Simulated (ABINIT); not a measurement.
# Nb (Im-3m) in ABINIT: notebook, part 2 of 2

ABINIT 10.8.3 (patched build).

**3. Band structure, revPBE, spin-orbit coupling, no magnetisation**

The input, run.abi:

```
# Datasets: ground state, then fixed potential
ndtset 2

# Pseudopotentials
pp_dirpath "./"
pseudos "Nb.GGA_PBE-JTH.xml"

# Structure
acell 2.8820459413 2.8820459413 2.8820459413 Angstrom
rprim
    -0.5773502692     0.5773502692     0.5773502692
     0.5773502692    -0.5773502692     0.5773502692
     0.5773502692     0.5773502692    -0.5773502692
ntypat 1
znucl 41
natom 1
typat 1
xcart
     0.0000000000     0.0000000000     0.0000000000

# Plane-wave basis
ecut 15.0
pawecutdg 30.0

# Exchange and correlation
ixc 14

# Bands and occupations
occopt 3
tsmear 0.00183747

# Spin
nspinor 2
nspden 1
pawspnorb 1

# SCF cycle
nstep 100

# Output
iomode 3
prtwf 0
prteig 0
prtebands 0
prtden1 1
prtvha1 1
prtvclmb1 1
prtpot1 1

# Dataset 1
kptopt1 4
ngkpt1 11 11 11
nshiftk1 1
shiftk1 0.0 0.0 0.0
nband1 22
tolvrs1 1.0e-9

# Dataset 2: bands along G-H-N-G-P-H
iscf2 -2
getden2 1
nband2 30
nbdbuf2 2
tolwfr2 1.0e-12
kptopt2 -5
ndivsm2 5
prteig2 1
kptbounds2
     0.0000000000     0.0000000000     0.0000000000
     0.5000000000    -0.5000000000     0.5000000000
     0.0000000000     0.0000000000     0.5000000000
     0.0000000000     0.0000000000     0.0000000000
     0.2500000000     0.2500000000     0.2500000000
     0.5000000000    -0.5000000000     0.5000000000
```

Potentials or basis: JTH PAW PBE v2.0.

Run with:

```console
abinit run.abi > log 2>&1
```

run.abo:

```text
.Version 10.8.3 of ABINIT
 DATASET    1 : space group I4 3 2 (#211); Bravais cI (body-center cubic)
================================================================================
 Values of the parameters that define the memory need for DATASET  1.
     intxc =       0    ionmov =       0      iscf =      17    lmnmax =      18
     lnmax =       6     mgfft =      20  mpssoang =       3    mqgrid =    3001
     natom =       1  nloc_mem =       2    nspden =       1   nspinor =       2
    nsppol =       1      nsym =      24    n1xccc =       1    ntypat =       1
    occopt =       3   xclevel =       2
       mpw =         370          nfft =        8000          nkpt =          66
 PAW method is used; the additional fine FFT grid is defined by:
   mgfftf=        30    nfftf =     27000
================================================================================
================================================================================

 DATASET    2 : space group I4 3 2 (#211); Bravais cI (body-center cubic)
================================================================================
 Values of the parameters that define the memory need for DATASET  2.
     intxc =       0    ionmov =       0      iscf =      -2    lmnmax =      18
     lnmax =       6     mgfft =      20  mpssoang =       3    mqgrid =    3001
     natom =       1  nloc_mem =       2    nspden =       1   nspinor =       2
    nsppol =       1      nsym =      24    n1xccc =       1    ntypat =       1
    occopt =       3   xclevel =       2
       mpw =         370          nfft =        8000          nkpt =          30
 PAW method is used; the additional fine FFT grid is defined by:
   mgfftf=        30    nfftf =     27000
================================================================================
================================================================================

--------------------------------------------------------------------------------
------------- Echo of variables that govern the present computation ------------
--------------------------------------------------------------------------------
 -outvars: echo values of preprocessed input variables --------
            acell      5.4462775113E+00  5.4462775113E+00  5.4462775113E+00 Bohr
              amu      9.29063800E+01
[... 639 lines left out ...]
 length scales=  5.446277511341  5.446277511341  5.446277511341 bohr
              =  2.882045941300  2.882045941300  2.882045941300 angstroms
 Eigenvalues (hartree) for nkpt=  30  k points:
 kpt#   1, nband= 30, wtk=  1.00000, kpt=  0.0000  0.0000  0.0000 (reduced coord)
  -1.49848   -1.49848   -0.64584   -0.64584   -0.56715   -0.56715   -0.56715   -0.56715
   0.28563    0.28563    0.51331    0.51331    0.51331    0.51331    0.51736    0.51736
   0.61905    0.61905    0.61905    0.61905    1.01950    1.01950    1.01950    1.01950
   1.01950    1.01950    1.40721    1.40721    1.40721    1.40721
 kpt#   2, nband= 30, wtk=  1.00000, kpt=  0.0714 -0.0714  0.0714 (reduced coord)
  -1.49768   -1.49768   -0.64770   -0.64770   -0.57003   -0.57003   -0.56869   -0.56869
   0.30051    0.30051    0.51188    0.51188    0.51417    0.51417    0.52190    0.52190
   0.59747    0.59747    0.62655    0.62655    1.03948    1.03948    1.04507    1.04507
   1.04522    1.04522    1.28082    1.28082    1.43253    1.43253
 kpt#   3, nband= 30, wtk=  1.00000, kpt=  0.1429 -0.1429  0.1429 (reduced coord)
  -1.49550   -1.49550   -0.65276   -0.65276   -0.57738   -0.57738   -0.57322   -0.57322
   0.34029    0.34029    0.51210    0.51210    0.51505    0.51505    0.54053    0.54053
   0.54813    0.54813    0.64526    0.64526    1.08354    1.08354    1.11229    1.11229
   1.11301    1.11301    1.13465    1.13465    1.41811    1.41948
 kpt#   4, nband= 30, wtk=  1.00000, kpt=  0.2143 -0.2143  0.2143 (reduced coord)
  -1.49250   -1.49250   -0.65938   -0.65938   -0.58606   -0.58606   -0.57985   -0.57985
[... 119 lines left out ...]
  -1.48645   -1.48645   -0.67151   -0.67151   -0.60204   -0.60204   -0.59101   -0.59101
   0.40777    0.40777    0.40871    0.40871    0.52974    0.52974    0.65545    0.65545
   0.65684    0.65684    0.87746    0.87746    0.88694    0.88694    0.88959    0.88959
   1.19403    1.19403    1.19518    1.19518    1.28016    1.28016
 kpt#  29, nband= 30, wtk=  1.00000, kpt=  0.4583 -0.3750  0.4583 (reduced coord)
  -1.48502   -1.48502   -0.67340   -0.67340   -0.60112   -0.60112   -0.59796   -0.59796
   0.37955    0.37955    0.37981    0.37981    0.63000    0.63000    0.68353    0.68353
   0.68516    0.68516    0.84072    0.84072    0.85491    0.85491    0.86663    0.86663
   1.21284    1.21284    1.22471    1.22471    1.22507    1.22507
 kpt#  30, nband= 30, wtk=  1.00000, kpt=  0.5000 -0.5000  0.5000 (reduced coord)
  -1.48445   -1.48445   -0.67430   -0.67430   -0.60065   -0.60065   -0.60065   -0.60065
   0.36913    0.36913    0.36913    0.36913    0.69895    0.69895    0.69895    0.69895
   0.70496    0.70496    0.81293    0.81293    0.83466    0.83466    0.83466    0.83466
   1.17045    1.17045    1.24143    1.24143    1.24143    1.24143

== END DATASET(S) ==============================================================
================================================================================

 -outvars: echo values of variables after computation  --------
            acell      5.4462775113E+00  5.4462775113E+00  5.4462775113E+00 Bohr
           etotal1    -5.7461108127E+01
            fcart1    -0.0000000000E+00 -0.0000000000E+00 -0.0000000000E+00
            rprim     -5.7735026920E-01  5.7735026920E-01  5.7735026920E-01
                       5.7735026920E-01 -5.7735026920E-01  5.7735026920E-01
                       5.7735026920E-01  5.7735026920E-01 -5.7735026920E-01
           strten1     4.3130668758E-05  4.3130668758E-05  4.3130668758E-05
                       0.0000000000E+00  0.0000000000E+00  0.0000000000E+00
 Calculation completed.
```

What came out:

* Free energy: -1563.5964 eV
* Band gap on the k mesh: none (metal or under the smearing width)
* Valence electrons inside the program's atomic spheres: Nb 10.13 (radii [1.1753] Å)

Levels at the corners of the path, in eV from the Fermi level:
| point | band 10 | band 11 | band 12 | band 13 | band 14 | band 15 |
| --- | --- | --- | --- | --- | --- | --- |
| Γ | -5.83 | 0.37 | 0.37 | 0.37 | 0.37 | 0.48 |
| H | -3.55 | -3.55 | -3.55 | 5.42 | 5.42 | 5.42 |
| N | -3.58 | -1.56 | -1.56 | 2.21 | 2.21 | 3.26 |
| Γ | -5.83 | 0.37 | 0.37 | 0.37 | 0.37 | 0.48 |
| P | -1.14 | -1.00 | -1.00 | -1.00 | -1.00 | 4.05 |
| H | -3.55 | -3.55 | -3.55 | 5.42 | 5.42 | 5.42 |

Caveat: the cutoff is too short for stress, so the log's stress isn't used; the PAW data sets were made with another functional, which shifts forces and pressure a little.

**4. Equation of state, BP86+D4**

The input, run.py:

```python
import json, os
import numpy as np
from ase.eos import EquationOfState
from ase.units import GPa
from ase.calculators.mixing import SumCalculator
from dftd4.ase import DFTD4
from ase.calculators.abinit import Abinit, AbinitProfile
from ase import Atoms

atoms = Atoms(['Nb'],
              cell=[[-1.66395, 1.66395, 1.66395], [1.66395, -1.66395, 1.66395], [1.66395, 1.66395, -1.66395]],
              scaled_positions=[[0.0, 0.0, 0.0]],
              pbc=True)

profile = AbinitProfile(command='abinit', pp_paths=[os.path.abspath('pseudos')])
params = dict(
    pps='pawxml', xc='PBE',
    ecut=408.1708,
    pawecutdg=816.3416,
    kptopt=1,
    ngkpt=[11, 11, 11],
    nshiftk=1,
    shiftk=[0.0, 0.0, 0.0],
    ixc=-106132,
    nband=11,
    occopt=3,
    tsmear=0.05,
    nstep=100,
    tolvrs=1e-09,
    prtwf=0,
    prtden=0,
)

cell0 = atoms.cell.copy()
volumes, energies = [], []
for i, x in enumerate([0.94, 0.96, 0.98, 1.0, 1.02, 1.04, 1.06]):
    atoms.set_cell(cell0 * x ** (1 / 3), scale_atoms=True)
    atoms.calc = SumCalculator([Abinit(profile=profile, directory=f'v{i}', **params), DFTD4(method='bp86')])
    volumes.append(atoms.get_volume() / len(atoms))
    dft, disp = atoms.calc.mixer.calcs
    energies.append((dft.get_property('free_energy', atoms) + disp.get_property('energy', atoms)) / len(atoms))
    print(f'{x:5.2f} {volumes[-1]:10.5f} A^3/atom {energies[-1]:14.6f} eV/atom', flush=True)
    json.dump(dict(volumes=volumes, energies=energies), open('results.json', 'w'))
v0, e0, b0 = EquationOfState(volumes, energies, eos='murnaghan').fit()
print(f'V0 {v0:.4f} A^3/atom  E0 {e0:.6f} eV/atom  B0 {b0 / GPa:.2f} GPa')
```

Potentials or basis: JTH PAW PBE v2.0.

Run with:

```console
python run.py
```

The log of the run:

```text
0.94   17.32242 A^3/atom   -1566.734871 eV/atom
 0.96   17.69099 A^3/atom   -1566.738859 eV/atom
 0.98   18.05955 A^3/atom   -1566.733993 eV/atom
 1.00   18.42811 A^3/atom   -1566.721539 eV/atom
 1.02   18.79667 A^3/atom   -1566.701908 eV/atom
 1.04   19.16523 A^3/atom   -1566.675590 eV/atom
 1.06   19.53380 A^3/atom   -1566.643587 eV/atom
V0 17.6679 A^3/atom  E0 -1566.738819 eV/atom  B0 180.99 GPa
```

abinit.in:

```text
ecut 408.1708 eV
ixc -106132
kptopt 1
natom 1
nband 11
ngkpt
11 11 11
nshiftk 1
nsppol 1
nstep 100
occopt 3
pawecutdg 816.3416 eV
prtden 0
prtwf 0
shiftk
0.0 0.0 0.0
tolvrs 1e-09
tsmear 0.05 eV
#Definition of the unit cell
acell
1.00000000000000 1.00000000000000 1.00000000000000 Angstrom
rprim
-1.69658475586945 1.69658475586945 1.69658475586945
1.69658475586945 -1.69658475586945 1.69658475586945
1.69658475586945 1.69658475586945 -1.69658475586945
chkprim 0 # Allow non-primitive cells
#Definition of the atom types
ntypat 1
znucl 41
#Enumerate different atomic species
typat
 1
pseudos "./pseudos/Nb.GGA_PBE-JTH.xml"
#Definition of the atoms
xcart
0.00000000000000 0.00000000000000 0.00000000000000
chkexit 1 # abinit.exit file in the running directory terminates after the current SCF
```

abinit.abo:

```text
.Version 10.8.3 of ABINIT
 Symmetries : space group Im -3 m (#229); Bravais cI (body-center cubic)
================================================================================
 Values of the parameters that define the memory need of the present run
     intxc =       0    ionmov =       0      iscf =      17    lmnmax =      18
     lnmax =       6     mgfft =      20  mpssoang =       3    mqgrid =    3001
     natom =       1  nloc_mem =       2    nspden =       1   nspinor =       1
    nsppol =       1      nsym =      48    n1xccc =       1    ntypat =       1
    occopt =       3   xclevel =       2
       mpw =         374          nfft =        8000          nkpt =          56
 PAW method is used; the additional fine FFT grid is defined by:
   mgfftf=        30    nfftf =     27000
[... 221 lines left out ...]
- sigma(2 2)=  1.17257203E+01  sigma(3 1)=  0.00000000E+00
- sigma(3 3)=  1.17257203E+01  sigma(2 1)=  0.00000000E+00

== END DATASET(S) ==============================================================
================================================================================

 -outvars: echo values of variables after computation  --------
            acell      1.8897261259E+00  1.8897261259E+00  1.8897261259E+00 Bohr
           etotal     -5.7553167285E+01
            fcart     -0.0000000000E+00 -0.0000000000E+00 -0.0000000000E+00
            rprim     -1.6965847559E+00  1.6965847559E+00  1.6965847559E+00
                       1.6965847559E+00 -1.6965847559E+00  1.6965847559E+00
                       1.6965847559E+00  1.6965847559E+00 -1.6965847559E+00
           strten      3.9854913095E-04  3.9854913095E-04  3.9854913095E-04
                       0.0000000000E+00  0.0000000000E+00  0.0000000000E+00
 Calculation completed.
```

What came out:

- Equilibrium volume: 17.67 Å³/atom
- Bulk modulus: 181 GPa
- Pressure derivative of the bulk modulus: 3.6

Energy against volume, from the lowest point:
| volume (Å³/atom) | energy (meV/atom) |
| --- | --- |
| 17.322 | 3.99 |
| 17.691 | 0.00 |
| 18.060 | 4.87 |
| 18.428 | 17.32 |
| 18.797 | 36.95 |
| 19.165 | 63.27 |
| 19.534 | 95.27 |

Caveat: the cutoff is too short for stress, so the log's stress isn't used; pressures at fixed basis lie under the slope of the energies; the log and the count of SCF iterations are those of the last ABINIT call alone; the PAW data sets were made with another functional, which shifts forces and pressure a little.

**5. Equation of state, PBE**

The input, run.abi:

```
# Datasets: one volume each
ndtset 7
getwfk -1
scalecart1 3*0.9795861087
scalecart2 3*0.9864848297
scalecart3 3*0.9932883884
scalecart4 3*1.0000000000
scalecart5 3*1.0066227096
scalecart6 3*1.0131594038
scalecart7 3*1.0196128224

# Pseudopotentials
pp_dirpath "./"
pseudos "Nb.GGA_PBE-JTH.xml"

# Structure
acell 2.8820459413 2.8820459413 2.8820459413 Angstrom
rprim
    -0.5773502692     0.5773502692     0.5773502692
     0.5773502692    -0.5773502692     0.5773502692
     0.5773502692     0.5773502692    -0.5773502692
ntypat 1
znucl 41
natom 1
typat 1
xred
     0.0000000000     0.0000000000     0.0000000000

# Plane-wave basis
ecut 272.113862 eV
pawecutdg 20.0

# k points
kptopt 1
ngkpt 11 11 11
nshiftk 1
shiftk 0.0 0.0 0.0

# Exchange and correlation
ixc 11

# Bands and occupations
nband 11
occopt 3
tsmear 0.05 eV

# SCF cycle
nstep 100
tolvrs 1.0e-9

# Output
iomode 3
prtwf 1
prtden 0
prteig 0
prtebands 0
enunit 2
```

Run with:

```console
abinit run.abi > log 2>&1
```

Results (log left out):

* Equilibrium volume: 18.19 Å³/atom
* Bulk modulus: 168 GPa
* Pressure derivative of the bulk modulus: 3.2 (rough: it moves with the points fitted)

Energy against volume, from the lowest point:
```
volume (Å³/atom)  energy (meV/atom)
          17.322              22.85
          17.691               7.20
          18.060               0.00
          18.428               1.38
          18.797               9.86
          19.165              24.95
          19.534              46.69
```

Caveat: the cutoff is too short for stress, so the log's stress isn't used; pressures at fixed basis lie under the slope of the energies.

**6. Overview**

| task | level | potentials or basis | spin | cutoff (eV) | fine-grid cutoff | dispersion computed by | gap on the mesh (eV) | V0 of scaled cells (Å³/atom) | B0 (GPa) |
| --- | --- | --- | --- | --- | --- | --- | --- | --- | --- |
| band structure | PBE | PseudoDojo NC SR PBE v0.5 standard | off | 1116 | - | - | none | - | - |
| band structure | revPBE | JTH PAW PBE v2.0 | SOC, no magnetisation | 408 | 816.342 eV | - | none | - | - |
| equation of state | BP86+D4 | JTH PAW PBE v2.0 | off | 408 | 816.342 eV | dftd4 4.3.1 | - | 17.67 | 181 |
| equation of state | PBE | JTH PAW PBE v2.0 | off | 272 | 544.228 eV | - | - | 18.19 | 168 |

Alike in all rows: cell as given; k mesh 11 × 11 × 11; smearing fermi-dirac 0.05 eV.

Caveats: the PAW data sets were made with another functional, which shifts forces and pressure a little (some runs); pressures at fixed basis lie under the slope of the energies (some runs).

Absolute energies hang on the potentials; compare differences alone.

**7. How close it comes**

Step 4. Measured bulk modulus of Nb: 169 GPa (quoted in “Pressure effects on the electronic structure and superconductivity of (TaNb)0.67(HfZrTi)0.33 high entropy alloy”, 2019, arxiv:1910.08312). This calculation gives 181 GPa (+6.9 %). The fit is for a static lattice scaled at fixed shape and fixed fractional positions.

Step 5. A measured bulk modulus of Nb is 169 GPa (quoted in “Pressure effects on the electronic structure and superconductivity of (TaNb)0.67(HfZrTi)0.33 high entropy alloy”, 2019, arxiv:1910.08312); the calculated 168 GPa misses it by -0.8 %. The fit is for a static lattice scaled at fixed shape and fixed fractional positions.
